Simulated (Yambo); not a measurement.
A run of Yambo 5.3.0:

The input g0w00.in:

```
gw0
dyson
el_el_corr
rim_cut
HF_and_locXC
ppa
em1d
RandQpts= 1000000
RandGvec= 50 RL
EXXRLvcs= 102 Ry
VXCRLvcs= 102 Ry
Chimod= "HARTREE"
% BndsRnXp
 1 | 118 |
%
NGsBlkXp= 12 Ry
% LongDrXp
 1 | 1 | 1 |
%
PPAPntXp= 27.21138 eV
% GbndRnge
 1 | 118 |
%
GTermKind= "BG"
DysSolver= "n"
ExtendOut
% QPkrange
 1 | 1 | 17 | 20 |
%
```

File scf.in:

```
&CONTROL
  calculation = 'scf'
  prefix = 'pwscf'
  outdir = './tmp'
  pseudo_dir = './pseudo'
/
&SYSTEM
  ibrav = 0
  nat = 2
  ntyp = 2
  ecutwfc = 102
  nbnd = 26
  occupations = 'smearing'
  smearing = 'fd'
  degauss = 0.00367493
  force_symmorphic = .true.
/
&ELECTRONS
  conv_thr = 4d-10
  electron_maxstep = 120
  mixing_beta = 0.5
/
ATOMIC_SPECIES
Cd   112.4140 Cd.upf
Se    78.9710 Se.upf
CELL_PARAMETERS angstrom
   0.0000000000    3.0702711986    3.0702711986
   3.0702711986    0.0000000000    3.0702711986
   3.0702711986    3.0702711986    0.0000000000
ATOMIC_POSITIONS crystal
Cd     0.0000000000    0.0000000000    0.0000000000
Se     0.2500000000    0.2500000000    0.2500000000
K_POINTS automatic
8 8 8 0 0 0
```

The input nscf.in:

```
&CONTROL
  calculation = 'nscf'
  prefix = 'pwscf'
  outdir = './tmp'
  pseudo_dir = './pseudo'
/
&SYSTEM
  ibrav = 0
  nat = 2
  ntyp = 2
  ecutwfc = 102
  nbnd = 118
  occupations = 'fixed'
  force_symmorphic = .true.
/
&ELECTRONS
  conv_thr = 1d-08
  diago_full_acc = .true.
  diago_thr_init = 1d-06
/
ATOMIC_SPECIES
Cd   112.4140 Cd.upf
Se    78.9710 Se.upf
CELL_PARAMETERS angstrom
   0.0000000000    3.0702711986    3.0702711986
   3.0702711986    0.0000000000    3.0702711986
   3.0702711986    3.0702711986    0.0000000000
ATOMIC_POSITIONS crystal
Cd     0.0000000000    0.0000000000    0.0000000000
Se     0.2500000000    0.2500000000    0.2500000000
K_POINTS automatic
4 4 4 0 0 0
```

Potentials or basis: PseudoDojo 0.4.1 SR PBE standard.

Command:

```bash
$ OMP_NUM_THREADS=1 pw.x -in scf.in > scf.out
$ OMP_NUM_THREADS=1 pw.x -in nscf.in > nscf.out
$ cd tmp/pwscf.save; p2y; mv SAVE ../..; cd ../..
$ OMP_NUM_THREADS=1 yambo
$ OMP_NUM_THREADS=1 yambo -F g0w00.in -J g0w00 -C g0w00_out
```

Hardware: 1 thread of Arm Neoverse V2, on a shared host.

Estimate the wall time of this run.

Wall time 11 min on 1 thread of Arm Neoverse V2 (shared host).
